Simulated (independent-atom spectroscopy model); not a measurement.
X-ray fluorescence of RbPH₂O₄

Material: RbPH₂O₄, density 2.904 g/cm³ (from a cell in the Crystallography Open Database). Calculated with the Sherman equation for a thick sample under monochromatic light: primary fluorescence only, ideal detector. Only a fixed set of main lines is modelled (Kα, Kβ; from Sc Lℓ, Lη, Lα, Lβ1-4,6,15, Lγ1-3; from Gd Mα and Mβ, which are rough), and Siegbahn partners within 80 eV are merged at their weighted mean. Lines under 1 keV or 0.3 % are left out.

Conditions: 8.048 keV photons, incidence 30°, take-off 60° from the surface.

```
energy (keV)  assignment  relative intensity  depth (μm)
       1.482       Rb Lℓ                 3.0         2.2
       1.542       Rb Lη                 1.4         2.4
       1.694    Rb Lα1,2               100.0         3.0
       1.752      Rb Lβ1                51.5         3.2
       1.775      Rb Lβ6                0.62         3.3
       1.823    Rb Lβ3,4                 6.1         1.6
       2.010     P Kα1,2                62.9         1.5
       2.051    Rb Lγ2,3                0.69         1.6
       2.136     P Kβ1,3                 2.9         1.6
```

The depth is the 1/e sampling depth of each line in this geometry.

No peak is listed for H, O: its lines are not excited, lie outside the range or fall under the cut.
